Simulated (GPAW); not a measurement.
# InRh in GPAW: the effect of target pressure

InRh:

```
CELL_PARAMETERS angstrom
3.19600 0.00000 0.00000
0.00000 3.19600 0.00000
0.00000 0.00000 3.19600
ATOMIC_POSITIONS crystal
In 0.50000 0.50000 0.50000
Rh 0.00000 0.00000 0.00000
```

Alike in all runs:

- Program: GPAW 26.7.0
- Task: relaxation of cell and atoms
- Functional: PBEsol
- Potentials or basis: PAW data sets generated in the run's folder for this functional
- Cutoff: 600 eV
- Basis: pw
- k mesh: 8 × 8 × 8
- Occupations: fermi-dirac, width 0.05 eV
- Spin: no spin polarisation

Each run relaxes the cell or the atoms first.

```csv
target pressure,target pressure,relaxed volume (Å³/atom)
0 GPa,-,?
2 GPa,2 GPa,16.10
5 GPa,5 GPa,15.83
10 GPa,10 GPa,15.47
20 GPa,20 GPa,14.86
30 GPa,30 GPa,14.35
```

Question: What does the run with target pressure 0 GPa give?

Answer: Relaxed volume 16.28 Å³/atom.

Worked out: In Murnaghan's law V^(-B') rises as a straight line in P. The other rows fit best with B' = 4.5, V0 = 16.27 Å³/atom and B0 = 178 GPa, which gives 16.27 Å³/atom at 0 GPa, against the run's 16.28.

Caveats: the real-space grid changes only in steps as the cell moves.

Time and hardware: 6 timed runs behind this (PBEsol cell relaxation; inputs of 2 atoms) took 23 to 42 s of wall time each (median 31 s), on one thread of Intel Xeon 6975P-C (Granite Rapids). The hosts were shared with other jobs, which can slow a run.
